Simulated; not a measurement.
# Ta2O5: a short molecular-dynamics run

What does Ta2O5 do over 40 steps of 3 fs at constant energy, with velocities drawn for 900 K? The cell is a database structure of 14 atoms, taken as it stands, without a relaxation.

Method: DFT PBE, plane waves, PAW, scalar-relativistic, no spin polarisation.

### Step 1. Starting point

The cell holds 14 atoms (O10Ta4): a = 6.838 Å, b = 6.838 Å, c = 5.528 Å, α = 76.68°, β = 76.68°, γ = 41.58°.

As a file:

```
CELL_PARAMETERS angstrom
6.39265 2.42685 0.00000
6.39265 -2.42685 0.00000
1.36195 0.00000 -5.35719
ATOMIC_POSITIONS crystal
Ta 0.38650 0.89250 0.73770
Ta 0.10750 0.61350 0.76230
Ta 0.61350 0.10750 0.26230
Ta 0.89250 0.38650 0.23770
O 0.10200 0.89800 0.75000
O 0.89800 0.10200 0.25000
O 0.44000 0.33800 0.01000
O 0.66200 0.56000 0.49000
O 0.56000 0.66200 0.99000
O 0.33800 0.44000 0.51000
O 0.73000 0.86800 0.64500
O 0.13200 0.27000 0.85500
O 0.27000 0.13200 0.35500
O 0.86800 0.73000 0.14500
```

### Step 2. Dynamics

input.yaml reads:

```yaml
crystal:
  lattice:
    - [6.39265, 2.42685, 0.0]
    - [6.39265, -2.42685, 0.0]
    - [1.36195, 0.0, -5.35719]
  atoms:
    - { symbol: Ta, position: [0.3865, 0.8925, 0.7377] }
    - { symbol: Ta, position: [0.1075, 0.6135, 0.7623] }
    - { symbol: Ta, position: [0.6135, 0.1075, 0.2623] }
    - { symbol: Ta, position: [0.8925, 0.3865, 0.2377] }
    - { symbol: O, position: [0.102, 0.898, 0.75] }
    - { symbol: O, position: [0.898, 0.102, 0.25] }
    - { symbol: O, position: [0.44, 0.338, 0.01] }
    - { symbol: O, position: [0.662, 0.56, 0.49] }
    - { symbol: O, position: [0.56, 0.662, 0.99] }
    - { symbol: O, position: [0.338, 0.44, 0.51] }
    - { symbol: O, position: [0.73, 0.868, 0.645] }
    - { symbol: O, position: [0.132, 0.27, 0.855] }
    - { symbol: O, position: [0.27, 0.132, 0.355] }
    - { symbol: O, position: [0.868, 0.73, 0.145] }
kpoints:
  mp_grid: { grid: [3, 3, 3] }
magnetization:
  spin_polarized: false
scf:
  occupations: { method: fermi_dirac, width: 0.1 }
hamiltonian:
  pseudopotentials: { kind: paw }
  xc: pbe
basis:
  ecutwfc: 420
md:
  timestep: 3.0
  n_steps: 40
  ensemble: nve
  temperature: 900.0
  initial_velocities: maxwell_boltzmann
  seed: 927480
```

Run with:

```sh
$ dft run input.yaml --threads 2 --pin off --max-ram 2560MiB --backend cpu --events-out ev --progress --plain --runs-dir out
```

**Question.** What will these runs give? Wanted: temperature, first and last step; temperature, second half; potential energy, second half; largest change of the total energy; mean square displacement, second half.

The runs gave:

| quantity | value |
| --- | --- |
| length | 40 steps of 3 fs |
| temperature, first and last step | 900 and 1016 K |
| temperature, second half | mean 1102 K, from 757 to 1362 K |
| potential energy, second half | -28 meV/atom from the start |
| largest change of the total energy | 8.04 meV/atom |
| mean square displacement, second half | O 0.077, Ta 0.019 Å² |

The temperature starts at 900 K and averages 1102 K in the second half, where it ranges from 757 to 1362 K; the start was no minimum (force components up to 6.0 eV/Å), and the potential energy that it sheds (28 meV/atom) turns into motion. The total energy strays from its start by at most 8.04 meV/atom, 6.0 % of the mean kinetic energy, which is poor: the step of 3 fs is too long for the fastest motion. The farthest move is 0.61 Å against a mean nearest distance of 1.7 Å: a large displacement, and the run is too short to tell whether atoms leave their places. A run of 120 fs with 14 atoms shows the motion but fixes no equilibrium value. The k-mesh is coarse for this cell.

The run behind this (14 atoms in its input) needed 8.9 min of wall time on 2 threads of Arm Neoverse N1, with a peak memory of 0.72 GiB. The host was shared, and the program was a development build.
